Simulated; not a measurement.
# SbAs: LAPW beside PAW

The same cell of SbAs is computed with LAPW, all electrons, PAW on the default files and datasets made for this crystal, to set the results side by side.

Program: an electronic-structure code. Level of theory: DFT PBE, scalar-relativistic. These are calculated values, not measurements.

1 further run of the same task is left out (it didn't finish).

## (1) The system as given

It takes space group R-3m (No. 166, trigonal). The conventional cell has a = 4.025 Å, b = 4.025 Å, c = 10.837 Å, α = 90.00°, β = 90.00°, γ = 120.00°. Around Sb (site symmetry -3m) lie 6 As at 2.94 Å. As (site symmetry -3m) has 6 Sb at 2.94 Å as nearest neighbours.

Structure file:

```
CELL_PARAMETERS angstrom
2.01275 1.16206 3.61233
-2.01275 1.16206 3.61233
0.00000 -2.32412 3.61233
ATOMIC_POSITIONS crystal
Sb 0.50000 0.50000 0.50000
As 0.00000 0.00000 0.00000
```

The structure is an experimental refinement, used without relaxation.

Atoms are numbered in the order of the input: Sb1, As2.

## (2) LAPW, all electrons

input.yaml reads:

```yaml
crystal:
  lattice:
    - [2.0127488605, 1.1620610964, 3.61233]
    - [-2.0127488605, 1.1620610964, 3.61233]
    - [0.0, -2.3241221929, 3.61233]
  atoms:
    - { symbol: Sb, position: [0.5, 0.5, 0.5] }
    - { symbol: As, position: [0.0, 0.0, 0.0] }
kpoints:
  mp_grid: { grid: [11, 11, 11] }
  band_path:
    path:
      - [0.0, 0.0, 0.0]
      - [0.5, 0.5, 0.5]
      - [0.7643424303, 0.2356575697, 0.5]
      - [0.5, -0.2356575697, 0.2356575697]
      - [0.5, 0.0, 0.0]
      - [0.0, 0.0, 0.0]
      - [0.3678287848, -0.3678287848, 0.0]
      - [0.6321712152, 0.0, 0.3678287848]
      - [0.5, 0.0, 0.5]
    npoints: 14
scf:
  occupations: { method: fermi_dirac, width: 0.05 }
hamiltonian:
  xc: pbe
  pseudopotentials: { kind: all_electron, lapw: { basis_error: 0.001 } }
output:
  forces: true
  stress: true
  eigenvalues: true
  populations: true
  dos: { projected: true, de: 0.2, e_range: [-14, 8] }
```

On the command line:

```console
> dft run input.yaml --threads 1 --pin off --max-ram 2048MiB --backend cpu --events-out ev --progress --plain --runs-dir out
```

The program printed:

```text
Sb: projections on atomic orbitals take those of the free atom 1s2 2s2 2p6 3s2 3p6 3d10 4s2 4p6 4d10 5s2 5p3, of charge +0.00 (hamiltonian.pseudopotentials.projection_atoms)
As: projections on atomic orbitals take those of the free atom 1s2 2s2 2p6 3s2 3p6 3d10 4s2 4p3, of charge +0.00 (hamiltonian.pseudopotentials.projection_atoms)
LAPW: plane waves up to 7.329 Å⁻¹, error target 1.0e-3 eV per atom; small_component_spin mean_spin; As in spheres of 1.424 Å, 23 of its electrons in bands, Dirac shells []; Sb in spheres of 1.520 Å, 23 of its electrons in bands, Dirac shells []
Engine: dft
Pseudopotentials: kind: all_electron
Pseudopotential: Sb, LAPW, valence charge 23, Koelling and Harmon's equation, gaussian nucleus
Pseudopotential: As, LAPW, valence charge 23, Koelling and Harmon's equation, gaussian nucleus
Functional definition: PBE
  parameter kappa = 0.804
  parameter beta = 0.06672455060314922
  exchange = pbe_x(kappa = kappa, mu = beta*pi^2/3)
  correlation = pbe_c(beta = beta)
Crystal: 2 atoms, lattice volume = 50.694 Å³
Basis set: ecut = 204.654761810905 eV, 339 PW (Γ), FFT grids on a1−a3, a2−a3, a3, exchange–correlation at level 2
Bands: 28, of which v1, the nominal top of the filled ones, is band 23 counted from 1 (22 counted from 0)
Symmetry: 12 space group operations
Space group: R-3m (ITA 166), of the structure as read, at distance tolerance 3.7e-5 Å
k-points: 146 of 1331
Non-local potential: Sb, projectors of the file, none
Non-local potential: As, projectors of the file, none
Initial density: superposition of atomic densities (chi_scale 0.1, normalization cell, long waves kept (reshape's long-wave potential 0.00 eV rms))
Initial wavefunctions: plane waves of lowest kinetic energy (no species holds an atomic orbital)
Functional: x = pbe(κ = 0.804, μ = 0.2195149727645171), c = pbe(β = 0.06672455060314922)
iter 1 solved again at ethr=6.67e-4 eV; its pass at ethr=1.00e-1 eV (dr2=3.07e-1 eV) is discarded
SCF iter   1: F=—  HF=-237892.041896 eV  |F-HF|=—  |Δ(HF+E_count)|=         —  Δρ=1.77e-2  dr2=3.07e-1  ethr=6.67e-4  ⟨swp⟩=2.3  Hψ=25905  notcnv=0
preconditioner: auto → Kerker (q_TF=auto, 2.684 Å⁻¹)  [metal: Δε(μ)=0.015 eV  Ē_g=10.156 eV  σ=0.050 eV  W_gap=0.08  n_scr=14 (ndim 8)  ℏωp=16.5 eV  f_vac=0.013  D(μ)=0.72/eV (n_scr^D=0)]
SCF iter   2: F=—  HF=-237891.973421 eV  |F-HF|=—  |Δ(HF+E_count)|=   6.85e-2  Δρ=9.28e-3  dr2=7.45e-2  ethr=6.67e-4  ⟨swp⟩=2.0  Hψ=12847  notcnv=0
preconditioner: auto → LDOS  [metal: Δε(μ)=0.039 eV  Ē_g=10.136 eV  σ=0.050 eV  W_gap=0.19  n_scr=14 (ndim 8)  ℏωp=16.5 eV  f_vac=0.016  D(μ)=0.90/eV (n_scr^D=2)  β→1.0]
iter 3 solved again at ethr=4.22e-6 eV; its pass at ethr=1.62e-4 eV (dr2=1.94e-3 eV) is discarded
SCF iter   3: F=—  HF=-237891.971838 eV  |F-HF|=—  |Δ(HF+E_count)|=   1.58e-3  Δρ=1.73e-3  dr2=1.94e-3  ethr=4.22e-6  ⟨swp⟩=2.0  Hψ=20600  notcnv=0
SCF iter   4: F=—  HF=-237891.972866 eV  |F-HF|=—  |Δ(HF+E_count)|=   1.03e-3  Δρ=3.30e-4  dr2=7.32e-5  ethr=4.22e-6  ⟨swp⟩=2.0  Hψ=12214  notcnv=0
SCF iter   5: F=—  HF=-237891.972137 eV  |F-HF|=—  |Δ(HF+E_count)|=   7.28e-4  Δρ=1.52e-4  dr2=1.24e-5  ethr=1.59e-7  ⟨swp⟩=2.1  Hψ=12164  notcnv=0
SCF iter   6: F=—  HF=-237891.972148 eV  |F-HF|=—  |Δ(HF+E_count)|=   1.04e-5  Δρ=4.59e-5  dr2=1.37e-6  ethr=2.69e-8  ⟨swp⟩=2.9  Hψ=12555  notcnv=0
SCF iter   7: F=-237891.972146 eV  HF=-237891.972146 eV  |F-HF|=4.51e-8  |Δ(HF+E_count)|=   2.00e-6  Δρ=1.17e-5  dr2=6.61e-8  ethr=2.98e-9  ⟨swp⟩=3.0  Hψ=12848  notcnv=0
SCF 1 converged in 7 iterations: F = -237891.972146 eV  dr2 = 6.61e-8
NSCF: frozen V_eff on 113 k-points
SCF converged after 7 iterations
Free energy (F): -237891.972146 eV
Harris-Foulkes:  -237891.972146 eV  (|F-HF|=4.51e-8)
Internal energy: -237891.964217 eV  (E = F + TS)
E sigma→0 (E₀):  -237891.968181 eV
Entropy (-TS):   -0.007929 eV (-3.964 meV/atom)
Fermi energy:    12.141259 eV
--- Per-component energies (eV) ---
  E_band       = -2161.720123
  E_kinetic    = 248766.484989
  E_xc         = -6925.046660
  E_electrostatic = -479733.402546  (all electrons and nuclei)
  E_smearing   = -0.007929  (= −TS)
  E_closure    = 0.000000  (closes the sum)
  E_atoms      = -237883.323395  (free atoms, spherical and without spin; not in F)
  Σ components = -237891.972146   (vs F -237891.972146, Δ=0.00e0)
  Basis errors (estimates in eV, not in F): energy 3.5e-4 per atom: plane waves 3.2e-4 (1.8e-4 summed), levels above the bands 1.1e-54, relativity 2.5e-8, radial functions 3.5e-5, core shells 8.8e-10; eigenvalues (radial functions only) 5.6e-6; not estimated: angular momenta, meshes, grids; target (lapw.basis_error) 1.0e-3; muffin-tin radii As 1.424 Å, Sb 1.520 Å
--- Forces (eV/Å), atoms counted from 1 ---
  atom   1  Sb     0.00000000     0.00000000     0.00000000
  atom   2  As     0.00000000    -0.00000000    -0.00000000
  max |Σ_I F_I| component: 1.23e-31 eV/Å
--- Stress (GPa, compression-positive) ---
        0.245122       0.000000       0.000000
        0.000000       0.245122       0.000000
        0.000000       0.000000      -3.670573
  P = ⅓ Tr σ = -1.0601 GPa (-10.601 kbar)
--- Band table (eV; the first three rows and the last of 146) ---
  k-point 0: bands = ["-173.1172", "-132.3330", "-116.5032", "-116.4819", "-116.4819", "-85.3038", "-85.3008", "-85.3008", "-23.5288", "-23.5253", "-23.5253", "-23.5074", "-23.5074", "-17.1045", "-17.1007", "-17.1007", "-17.0990", "-17.0990", "-1.2028", "6.9880", "9.7027", "10.8805", "10.8805", "15.7075", "15.7075", "16.1491", "16.9413", "18.0901"]
  k-point 1: bands = ["-173.1172", "-132.3330", "-116.5032", "-116.4819", "-116.4819", "-85.3038", "-85.3008", "-85.3008", "-23.5287", "-23.5253", "-23.5253", "-23.5074", "-23.5073", "-17.1041", "-17.1007", "-17.0999", "-17.0993", "-17.0992", "-1.1038", "6.6293", "9.7970", "10.8767", "10.9452", "15.2635", "15.2738", "15.6658", "17.2156", "17.8334"]
  k-point 2: bands = ["-173.1172", "-132.3330", "-116.5032", "-116.4819", "-116.4819", "-85.3038", "-85.3009", "-85.3008", "-23.5286", "-23.5252", "-23.5252", "-23.5074", "-23.5070", "-17.1034", "-17.1006", "-17.1001", "-17.0996", "-17.0980", "-0.8090", "5.7584", "9.9592", "10.8841", "11.1279", "14.2954", "14.3932", "14.7890", "17.6377", "18.0192"]
  k-point 145: bands = ["-173.1172", "-132.3330", "-116.5032", "-116.4819", "-116.4819", "-85.3038", "-85.3009", "-85.3008", "-23.5284", "-23.5246", "-23.5246", "-23.5072", "-23.5071", "-17.1034", "-17.1025", "-17.1020", "-17.0965", "-17.0962", "0.9518", "2.0404", "10.3167", "11.1883", "11.8104", "13.0456", "13.5558", "14.7226", "20.1874", "20.7177"]
--- Löwdin populations: 2 sites ---
  site symbol       q [e]
     0     Sb     50.6856
     1     As     33.2440
  spilling = 0.000838 (of n_electrons = 84.000000)
```

It took 32 s on 1 thread of Intel Xeon Platinum 8488C (Sapphire Rapids), shared host; peak memory 0.59 GiB.

This run gives: pressure -1.06 GPa; no gap.

Levels at the path's labelled points, in eV from the Fermi level:

```csv
point,band 20,band 21,band 22,band 23,band 24,band 25,band 26
Γ,-5.15,-2.44,-1.26,-1.26,3.57,3.57,4.01
T,-10.20,-0.47,-0.47,0.35,0.35,0.47,1.27
H2,-9.00,-5.05,-4.99,-0.06,0.32,5.48,5.72
H0,-9.00,-5.05,-4.99,-0.06,0.32,5.48,5.72
L,-9.77,-1.25,-0.84,-0.77,-0.08,-0.03,0.48
Γ,-5.15,-2.44,-1.26,-1.26,3.57,3.57,4.01
S0,-8.93,-5.37,-3.35,-2.77,3.07,3.31,5.31
S2,-8.93,-5.37,-3.35,-2.77,3.07,3.31,5.31
F,-7.78,-5.92,-4.05,-3.29,2.55,5.34,5.59
```

States per cell in windows of 1 eV (zero at the Fermi level; grid of 0.20 eV, so sharp peaks spill over the borders):

```csv
from,to,total,As 4p,Sb 5p,Sb 5s,As 4s
-10,-9,0.50,0.11,0.01,0.33,0.04
-9,-8,0.92,0.14,0.04,0.57,0.17
-8,-7,0.41,0.05,0.02,0.21,0.13
-7,-6,0.14,0.02,0.01,0.06,0.05
-6,-5,0.28,0.12,0.12,0.02,0.02
-5,-4,0.73,0.35,0.34,0.02,0.01
-4,-3,1.26,0.63,0.56,0.03,0.03
-3,-2,1.40,0.72,0.58,0.05,0.04
-2,-1,1.25,0.67,0.46,0.06,0.04
-1,0,1.07,0.53,0.38,0.09,0.05
0,1,0.76,0.22,0.45,0.03,0.04
1,2,1.08,0.37,0.56,0.04,0.06
2,3,1.01,0.39,0.45,0.04,0.03
3,4,1.33,0.46,0.51,0.03,0.02
4,5,1.47,0.47,0.50,0.02,0.01
```

## (3) PAW on the default files

Changes to input.yaml since step 2:

```diff
@@ -26,3 +26,3 @@
   xc: pbe
-  pseudopotentials: { kind: all_electron, lapw: { basis_error: 0.001 } }
+  pseudopotentials: { kind: paw }
 output:
@@ -31,3 +31,9 @@
   eigenvalues: true
+  efg: { contact_densities: true }
   populations: true
+  bader: true
   dos: { projected: true, de: 0.2, e_range: [-14, 8] }
+  write_density: true
+  write_potential: true
+  elf: true
+  volumetric_format: npy
```

On the command line:

```console
> dft run input.yaml --threads 1 --pin off --max-ram 2048MiB --backend cpu --events-out ev --progress --plain --runs-dir out
```

The program printed:

```text
Sb: output.efg is read without spin–orbit coupling, which moves field gradients at and beside such atoms by some per cent and up to a factor of two; PAW files take it under magnetization.noncollinear and magnetization.spin_orbit
[... 1 set-up line as earlier in the session ...]
Pseudopotentials: kind: paw
Pseudopotential: Sb, paw, valence charge 15, recommended cutoff 420 eV (normal)
Pseudopotential: As, paw, valence charge 15, recommended cutoff 420 eV (normal)
[... 5 set-up lines as earlier in the session ...]
Crystal: 2 atoms, lattice volume = 50.694 Å³
Basis set: ecut = 420 eV, 1003 PW (Γ), exchange–correlation on 60×60×60 points (8 copies of the dense FFT grid, shifted against one another)
Bands: 19, of which v1, the nominal top of the filled ones, is band 15 counted from 1 (14 counted from 0)
[... 2 set-up lines as earlier in the session ...]
k-points: 146 of 1331
Non-local potential: Sb, projectors of the file, l = 0: 2, l = 1: 2, l = 2: 2, l = 3: 2
Non-local potential: As, projectors of the file, l = 0: 2, l = 1: 2, l = 2: 3, l = 3: 1
PAW form: soft (Blöchl's): semilocal exchange-correlation on the pseudo side does not see the compensation charge
PAW one-centre angular grid: Sb, 590 points (default); XC on 64 Gauss nodes
PAW one-centre angular grid: As, 590 points (default); XC on 64 Gauss nodes
Initial density: superposition of atomic densities (neutral atoms: chi_scale 0, normalization atom), corrected by the library's trained network
Initial wavefunctions: pseudopotential atomic-orbital guess
[... 1 set-up line as earlier in the session ...]
SCF iter   1: F=—  HF=-11340.480841 eV  |F-HF|=—  |Δ(HF+E_count)|=         —  Δρ=1.12e-3  dr2=9.70e-4  ethr=1.77e-3  ⟨swp⟩=6.0  Hψ=13729  notcnv=0
preconditioner: auto → Kerker (q_TF=auto, 2.500 Å⁻¹)  [metal: Δε(μ)=0.033 eV  Ē_g=9.187 eV  σ=0.050 eV  W_gap=0.17  n_scr=14 (ndim 8)  ℏωp=16.5 eV  f_vac=0.001  D(μ)=1.00/eV (n_scr^D=8)]
SCF iter   2: F=—  HF=-11340.479777 eV  |F-HF|=—  |Δ(HF+E_count)|=   1.06e-3  Δρ=4.44e-4  dr2=1.13e-4  ethr=3.23e-6  ⟨swp⟩=2.2  Hψ=5655  notcnv=0
SCF iter   3: F=—  HF=-11340.479802 eV  |F-HF|=—  |Δ(HF+E_count)|=   2.45e-5  Δρ=1.95e-4  dr2=1.62e-5  ethr=3.75e-7  ⟨swp⟩=2.8  Hψ=4153  notcnv=0
SCF iter   4: F=—  HF=-11340.479816 eV  |F-HF|=—  |Δ(HF+E_count)|=   1.47e-5  Δρ=6.85e-5  dr2=1.43e-6  ethr=5.41e-8  ⟨swp⟩=2.9  Hψ=4464  notcnv=0
SCF iter   5: F=—  HF=-11340.479818 eV  |F-HF|=—  |Δ(HF+E_count)|=   1.44e-6  Δρ=2.61e-5  dr2=2.53e-7  ethr=4.75e-9  ⟨swp⟩=3.0  Hψ=5089  notcnv=0
SCF iter   6: F=-11340.479818 eV  HF=-11340.479818 eV  |F-HF|=8.59e-9  |Δ(HF+E_count)|=   1.53e-7  Δρ=5.12e-6  dr2=1.14e-8  ethr=3.33e-10  ⟨swp⟩=9.2  Hψ=20120  notcnv=0
SCF 1 converged in 6 iterations: F = -11340.479818 eV  dr2 = 1.14e-8
NSCF: frozen V_eff on 113 k-points
SCF converged after 6 iterations
Free energy (F): -11340.479818 eV
Harris-Foulkes:  -11340.479818 eV  (|F-HF|=8.59e-9)
Internal energy: -11340.471895 eV  (E = F + TS)
E sigma→0 (E₀):  -11340.475856 eV
Entropy (-TS):   -0.007923 eV (-3.962 meV/atom)
Fermi energy:    10.295598 eV
--- Per-component energies (eV) ---
  E_band       = -395.300531
  E_kinetic    = 308.203900
  E_local      = -3203.711743  (includes V_loc(G=0)·N_el)
  E_nonlocal   = -309.060886
  E_hartree    = 1622.361976
  E_xc         = -217.297518
  E_vxc        = -174.966858  (∫ρ·V_xc dr)
  E_paw        = -6409.412823  (= ΣΔE_a)
  E_vpaw       = -260.491604  (= ΣTr[D̂ρ^β])
  E_aug_tail   = 0.000007  (compensation charges beyond the density's cutoff)
  E_ewald      = -3131.554809
  E_smearing   = -0.007923  (= −TS)
  E_closure    = 0.000000  (closes the sum)
  Σ components = -11340.479818   (vs F -11340.479818, Δ=0.00e0)
--- Forces (eV/Å), atoms counted from 1 ---
  atom   1  Sb    -0.00000000    -0.00000000     0.00000000
  atom   2  As    -0.00000000     0.00000000     0.00000000
  max |Σ_I F_I| component: 1.31e-30 eV/Å
--- Stress (GPa, compression-positive) ---
        0.238018      -0.000000      -0.000000
       -0.000000       0.238018       0.000000
        0.000000       0.000000      -3.682979
  P = ⅓ Tr σ = -1.0690 GPa (-10.690 kbar)
--- PAW observables at the nuclei: V_zz in 10²¹ V/m², potentials from the cell's mean, atoms counted from 1 ---
  atom   1  Sb V_zz =    +2.525615   η = 0.0000   by run symmetry: allowed
            electrostatic potential = -8409.215653 V   contact ρ = 1350140.085837 e/Å³
  atom   2  As V_zz =    +4.181753   η = 0.0000   by run symmetry: allowed
            electrostatic potential = -4516.734922 V   contact ρ = 235520.633086 e/Å³
--- Band table (eV; the first three rows and the last of 146) ---
  k-point 0: bands = ["-25.3660", "-25.3625", "-25.3625", "-25.3437", "-25.3437", "-18.9451", "-18.9408", "-18.9408", "-18.9393", "-18.9393", "-3.0498", "5.1410", "7.8574", "9.0354", "9.0354", "13.8628", "13.8628", "14.3043", "15.0947"]
  k-point 1: bands = ["-25.3660", "-25.3625", "-25.3625", "-25.3437", "-25.3436", "-18.9446", "-18.9409", "-18.9401", "-18.9396", "-18.9395", "-2.9507", "4.7827", "7.9517", "9.0315", "9.0998", "13.4183", "13.4290", "13.8208", "15.3690"]
  k-point 2: bands = ["-25.3658", "-25.3625", "-25.3624", "-25.3437", "-25.3433", "-18.9439", "-18.9408", "-18.9404", "-18.9400", "-18.9382", "-2.6556", "3.9124", "8.1140", "9.0390", "9.2819", "12.4499", "12.5483", "12.9433", "15.7912"]
  k-point 145: bands = ["-25.3656", "-25.3618", "-25.3618", "-25.3435", "-25.3434", "-18.9435", "-18.9426", "-18.9425", "-18.9369", "-18.9366", "-0.8931", "0.1943", "8.4714", "9.3431", "9.9643", "11.2008", "11.7095", "12.8754", "18.3400"]
--- Löwdin populations: 2 sites ---
  site symbol       q [e]
     0     Sb     14.6490
     1     As     15.2780
  spilling = 0.002431 (of n_electrons = 30.000000)
--- Bader charges: 2 sites ---
  site symbol  charge [e]  shift [e]
     0     Sb      0.4143     0.0000
     1     As     -0.4144     0.0000
  estimated error of the sums over rays = 3.8e-4 e
```

Run time: 17 s. Hardware: 1 thread of Intel Xeon Platinum 8488C (Sapphire Rapids), shared host; peak memory 0.52 GiB.

Result: pressure -1.07 GPa; no gap; Vzz Sb1 2.53 (η = 0.00), As2 4.18 (η = 0.00) (10²¹ V/m²).

```csv
atom,Bader charge (e),basin volume (Å³)
Sb1,+0.41,25.93
As2,-0.41,24.76
```

The fields are shown in the conventional cell of this run's space group, carried over from its grid by interpolation.

Density in a lattice plane of the grid's cell (edges 4.03 and 10.84 Å, at 0.000 of the third edge), which holds Sb and As.

Ten even steps from '0' (0.03 e/Å³) to '9' (33.84 e/Å³):
```
10000000
00000000
00000000
00000000
00000000
00000000
00000000
00000000
10000000
61000001
10000000
00000000
00000000
00000000
00000000
00000000
00000000
00000000
10000000
92000002
```
Columns run along the first of these edges and rows up along the second, over one cell in 8 and 20 even steps from the bottom left corner. Atoms in the plane (fractional): Sb at (0.00, 0.50), As at (0.00, 0.00).

ELF in the same plane.

Ten even steps from '0' (0.00) to '9' (0.65):
```
69942499
88666668
33466643
01466641
00368630
01389831
33489843
56667666
14642464
01541451
14642464
56667666
33489843
01389831
00368630
01466641
33466643
88666668
69942499
66941496
```
Columns run along the first of these edges and rows up along the second, over one cell in 8 and 20 even steps from the bottom left corner. Atoms in the plane (fractional): Sb at (0.00, 0.50), As at (0.00, 0.00).

Both are smooth fields of the valence electrons: close to the nuclei they are not physical.

Maxima of ELF outside the ion cores: 0.67 in the shell around As, 0.9 Å from As.

(Continued in part 2 of 2.)
